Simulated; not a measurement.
Al$_{2}$O$_{3}$ (Cmc2_1), symmetry broken, then relaxed

These are results of DFT LDA, scalar-relativistic, plane waves, PAW, not measurements. Settings: plane waves to 420 eV, k-mesh 6×6×6 (Γ-centred), Gaussian smearing 0.05 eV. No spin polarisation. Energies are free energies at this smearing, counted from the undisturbed cell; pressure is positive in compression.

Reference structure (relaxed at this level; this form isn't the usual structure):

```
Al O
1.0
     4.81718   -2.73394    0.00000
     4.81718    2.73394    0.00000
     0.00000    0.00000    4.88929
Al O
4 6
Direct
  0.99357 0.67106 0.93106
  0.32894 0.00643 0.93106
  0.67106 0.99357 0.43106
  0.00643 0.32894 0.43106
  0.78068 0.21932 0.49232
  0.89859 0.65931 0.58665
  0.34069 0.10141 0.58665
  0.65931 0.89859 0.08665
  0.10141 0.34069 0.08665
  0.21932 0.78068 0.99232
```

The atoms are displaced (Å, in the unstrained cell):

```csv
atom,ux,uy,uz
Al1,0.034,0.076,-0.019
Al2,-0.048,0.045,-0.010
Al3,-0.081,-0.050,-0.029
Al4,0.082,0.059,0.036
O5,-0.019,-0.001,-0.013
O6,0.002,0.005,-0.024
O7,-0.040,-0.084,0.014
O8,-0.010,-0.081,-0.004
O9,0.065,0.064,0.010
O10,0.014,-0.035,0.037
```

The cell is strained by (0.0291, -0.0083, 0.0362, 0.1249, -0.1845, -0.0858) (xx, yy, zz, yz, xz, xy; engineering shear). Cell and atoms are then relaxed.

Problem. Does the relaxation return to the undisturbed structure?

Solution. Yes (up to a choice of domain or origin): same space group and volume, and an energy 0.0 meV/atom from it. The disturbance itself cost 245.0 meV/atom. The final space group reads Cmc2_1 (tolerance 0.05 Å) and the volume changes by -0.01 %.

Final structure:

```yaml
crystal:
  lattice:
    - [4.81745, -2.73384, -0.00228]
    - [4.81716, 2.73361, -0.00214]
    - [-0.00230, 0.00005, 4.88899]
  atoms:
    - { symbol: Al, position: [0.99358, 0.67104, 0.93118] }
    - { symbol: Al, position: [0.32894, 0.00639, 0.93096] }
    - { symbol: Al, position: [0.67102, 0.99360, 0.43117] }
    - { symbol: Al, position: [0.00640, 0.32893, 0.43096] }
    - { symbol: O, position: [0.78065, 0.21940, 0.49232] }
    - { symbol: O, position: [0.89857, 0.65933, 0.58665] }
    - { symbol: O, position: [0.34070, 0.10139, 0.58663] }
    - { symbol: O, position: [0.65933, 0.89858, 0.08665] }
    - { symbol: O, position: [0.10140, 0.34069, 0.08663] }
    - { symbol: O, position: [0.21939, 0.78066, 0.99234] }
```

The relaxation, step by step (energy from the first step; small jumps at an unchanged geometry come where the plane waves are selected anew for the new cell):

```
step  ΔE (meV/atom) largest force component (eV/Å) pressure (GPa)
   1            0.0                           4.554           -5.48
   2         -152.3                           3.003           -3.85
   3         -231.8                           0.633            1.64
   4         -240.8                           0.051           -0.36
   5         -241.2                           0.011            0.03
   6         -241.2                           0.002            0.01
   7         -244.3                           0.004            0.27
   8         -244.8                           0.006            0.08
   9         -244.7                           0.001           -0.01
  10         -245.0                           0.001            0.03
  11         -245.0                           0.000            0.00
  12         -245.0                           0.000            0.00
```

Frames along the relaxation (Å, eV/Å):

```xyz
10
Lattice="5.075 -2.918 -0.615 4.840 2.505 -0.274 -0.451 0.305 5.067" Properties=species:S:1:pos:R:3:forces:R:3 pbc="T T T" step=1
Al    7.904   -0.861    3.905    0.545    0.145    2.384
Al    1.230   -0.613    4.510    0.193   -0.400   -0.546
Al    7.942    0.615    1.474    1.847    3.896   -0.406
Al    1.509    0.994    2.123   -4.554   -3.466   -3.123
O     4.783   -1.579    1.943    2.049   -0.668   -0.462
O     7.491   -0.788    2.215    0.869    0.264    2.442
O     1.916   -0.641    2.748    0.197    0.203    0.192
O     7.650    0.274   -0.221   -0.551    0.635   -0.649
O     2.187    0.645    0.292   -0.749   -1.125    0.563
O     4.456    1.585    4.714    0.154    0.515   -0.395
10
Lattice="4.941 -2.831 -0.428 4.804 2.599 -0.234 -0.333 0.168 5.011" Properties=species:S:1:pos:R:3:forces:R:3 pbc="T T T" step=2
Al    7.829   -0.864    4.095    0.160    0.085    1.167
Al    1.294   -0.729    4.491    0.434   -0.205   -0.375
Al    7.910    0.727    1.649    0.808    2.432    0.029
Al    1.531    0.951    2.072   -3.003   -1.925   -1.894
O     4.770   -1.568    2.095    1.282   -0.447   -0.470
O     7.406   -0.717    2.390    0.671    0.238    1.443
O     1.947   -0.642    2.763    0.409   -0.341    0.245
O     7.533    0.444   -0.045   -0.252    0.171   -0.675
O     2.146    0.636    0.300   -0.589   -0.336    0.753
O     4.507    1.536    4.718    0.081    0.328   -0.222
10
Lattice="4.815 -2.751 -0.256 4.763 2.669 -0.167 -0.212 0.075 4.897" Properties=species:S:1:pos:R:3:forces:R:3 pbc="T T T" step=3
Al    7.772   -0.848    4.237   -0.047   -0.002    0.015
Al    1.386   -0.794    4.425    0.176   -0.281   -0.052
Al    7.871    0.854    1.802    0.024    0.347   -0.059
Al    1.509    0.902    2.005    0.191   -0.447   -0.212
O     4.752   -1.545    2.183   -0.633    0.061    0.100
O     7.331   -0.648    2.533    0.231   -0.172    0.338
O     2.000   -0.656    2.757    0.010    0.299    0.091
O     7.427    0.582    0.107    0.097    0.132   -0.016
O     2.092    0.642    0.352   -0.060   -0.038   -0.201
O     4.572    1.519    4.692    0.011    0.101   -0.003
10
Lattice="4.822 -2.735 -0.065 4.808 2.715 -0.046 -0.057 0.015 4.884" Properties=species:S:1:pos:R:3:forces:R:3 pbc="T T T" step=5
Al    7.966   -0.881    4.466    0.006   -0.008    0.001
Al    1.558   -0.872    4.514   -0.006   -0.006    0.001
Al    7.988    0.878    2.027    0.005    0.008    0.004
Al    1.582    0.884    2.075   -0.006    0.006    0.003
O     4.799   -1.516    2.348    0.000   -0.011    0.002
O     7.478   -0.660    2.776   -0.007    0.002   -0.003
O     2.089   -0.655    2.834    0.007    0.004   -0.003
O     7.504    0.638    0.337   -0.006   -0.003   -0.003
O     2.113    0.651    0.397    0.008   -0.003   -0.001
O     4.760    1.519    4.808    0.000    0.011   -0.001
10
Lattice="4.824 -2.735 -0.065 4.811 2.717 -0.046 -0.057 0.015 4.884" Properties=species:S:1:pos:R:3:forces:R:3 pbc="T T T" step=6
Al    7.969   -0.880    4.465   -0.001    0.000    0.000
Al    1.558   -0.871    4.513    0.001    0.000    0.000
Al    7.992    0.879    2.026   -0.001   -0.001   -0.001
Al    1.583    0.884    2.074    0.002    0.000    0.000
O     4.801   -1.523    2.347    0.000   -0.001   -0.002
O     7.478   -0.657    2.776    0.002    0.000    0.002
O     2.093   -0.653    2.834   -0.002    0.001    0.001
O     7.505    0.638    0.337    0.001    0.000    0.001
O     2.118    0.650    0.398   -0.001    0.000    0.000
O     4.762    1.526    4.805    0.000    0.000   -0.001
10
Lattice="4.824 -2.735 -0.065 4.811 2.717 -0.046 -0.057 0.015 4.884" Properties=species:S:1:pos:R:3:forces:R:3 pbc="T T T" step=7
Al    7.969   -0.880    4.465    0.000    0.002    0.003
Al    1.558   -0.871    4.513   -0.001    0.001   -0.002
Al    7.992    0.879    2.026   -0.001    0.003   -0.001
Al    1.583    0.884    2.074   -0.001    0.002   -0.004
O     4.801   -1.523    2.347    0.000   -0.001   -0.002
O     7.478   -0.657    2.776    0.001   -0.002    0.001
O     2.093   -0.653    2.834    0.000   -0.003    0.003
O     7.505    0.638    0.337    0.002   -0.003    0.001
O     2.118    0.650    0.398   -0.001    0.000    0.003
O     4.762    1.526    4.805    0.000    0.001   -0.002
10
Lattice="4.819 -2.733 -0.013 4.816 2.729 -0.013 -0.013 0.000 4.886" Properties=species:S:1:pos:R:3:forces:R:3 pbc="T T T" step=8
Al    8.008   -0.886    4.531    0.005   -0.001   -0.001
Al    1.602   -0.884    4.542   -0.003   -0.001    0.000
Al    8.013    0.880    2.088    0.006   -0.001   -0.003
Al    1.608    0.881    2.099   -0.005    0.000    0.002
O     4.814   -1.532    2.394   -0.001   -0.002    0.000
O     7.500   -0.656    2.847    0.002    0.000    0.001
O     2.121   -0.655    2.860   -0.002    0.001    0.001
O     7.506    0.650    0.403    0.002    0.000    0.001
O     2.127    0.653    0.417   -0.003    0.000    0.000
O     4.805    1.527    4.838   -0.001    0.003   -0.002
10
Lattice="4.818 -2.734 -0.011 4.817 2.732 -0.009 -0.010 0.001 4.888" Properties=species:S:1:pos:R:3:forces:R:3 pbc="T T T" step=10
Al    8.010   -0.882    4.537    0.000    0.001    0.001
Al    1.605   -0.881    4.545    0.000    0.001    0.001
Al    8.014    0.881    2.093    0.000    0.000    0.001
Al    1.610    0.882    2.102    0.000    0.000    0.001
O     4.814   -1.533    2.397    0.000   -0.001    0.000
O     7.500   -0.655    2.852    0.000    0.000   -0.001
O     2.123   -0.654    2.863    0.000    0.000    0.000
O     7.505    0.652    0.408    0.000    0.000   -0.001
O     2.128    0.654    0.419    0.000    0.000    0.000
O     4.808    1.533    4.842    0.000    0.000    0.000
10
Lattice="4.817 -2.734 -0.002 4.817 2.734 -0.002 -0.002 0.000 4.889" Properties=species:S:1:pos:R:3:forces:R:3 pbc="T T T" step=11
Al    8.017   -0.882    4.549    0.000    0.000    0.000
Al    1.613   -0.882    4.551    0.000    0.000    0.000
Al    8.018    0.882    2.104    0.000    0.000    0.000
Al    1.614    0.882    2.106    0.000    0.000    0.000
O     4.817   -1.534    2.405    0.000    0.000    0.000
O     7.504   -0.654    2.865    0.000    0.000    0.000
O     2.128   -0.654    2.867    0.000    0.000    0.000
O     7.505    0.654    0.420    0.000    0.000    0.000
O     2.129    0.654    0.423    0.000    0.000    0.000
O     4.815    1.534    4.849    0.000    0.000    0.000
10
Lattice="4.817 -2.734 -0.002 4.817 2.734 -0.002 -0.002 0.000 4.889" Properties=species:S:1:pos:R:3:forces:R:3 pbc="T T T" step=12
Al    8.017   -0.882    4.549    0.000    0.000    0.000
Al    1.613   -0.882    4.551    0.000    0.000    0.000
Al    8.018    0.882    2.104    0.000    0.000    0.000
Al    1.614    0.882    2.106    0.000    0.000    0.000
O     4.817   -1.534    2.405    0.000    0.000    0.000
O     7.504   -0.654    2.865    0.000    0.000    0.000
O     2.128   -0.654    2.867    0.000    0.000    0.000
O     7.505    0.654    0.420    0.000    0.000    0.000
O     2.129    0.654    0.423    0.000    0.000    0.000
O     4.815    1.534    4.849    0.000    0.000    0.000
```

Cost: 3 runs of about 13 core-minutes in all, on Arm Neoverse V1 (shared hosts).